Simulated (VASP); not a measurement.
The system is ZrO2.

```
CELL_PARAMETERS angstrom
5.26000 0.00000 0.00000
0.00000 5.06800 0.00000
0.00000 0.00000 5.07700
ATOMIC_POSITIONS crystal
Zr 0.53000 0.73300 0.25000
Zr 0.47000 0.26700 0.75000
Zr 0.03000 0.26700 0.25000
Zr 0.97000 0.73300 0.75000
O 0.72900 0.46300 0.50000
O 0.27100 0.53700 0.00000
O 0.22900 0.53700 0.50000
O 0.77100 0.46300 0.00000
O 0.86100 0.93200 0.39400
O 0.13900 0.06800 0.89400
O 0.36100 0.06800 0.39400
O 0.63900 0.93200 0.89400
```

Measurements of this composition are mostly on another form, of space group No. 14.

Base run:

```yaml
Program: VASP 6.6.1
Functional: PBE
Potentials_or_basis: VASP PAW PBE potentials, release 64 (Zr_sv, O)
Cutoff: 520 eV
k_mesh: 4 × 4 × 4
Occupations: fermi-dirac, width 0.05 eV
Spin: no spin polarisation
Hubbard_terms: Zr d U = 2 eV
```

Its results: band gap on the k mesh 4.22 eV, indirect (least direct gap 4.34 eV); pressure 11.3 GPa; largest force 0.242 eV/Å.

The run is repeated on the same cell with these changes: hubbard terms from Zr d U = 2 eV to none. What comes out?

Band gap on the k mesh 3.87 eV, indirect (least direct gap 4.00 eV); pressure 6.5 GPa; largest force 0.233 eV/Å.

The U term pushes filled and empty states of the shell apart.

Not every run made on this cell is shown here.

Wall time of the runs with 12 atoms in the input: PBE+U single point, 3.3 min on one MPI rank of Intel Xeon 6975P-C (Granite Rapids); PBE band structure, 18 min on one MPI rank of Intel Xeon Platinum 8488C (Sapphire Rapids). Launch command: `mpirun -np 1 vasp_std > vasp.out`. This isn't a like-for-like benchmark. The hosts were shared, so the times are rough.
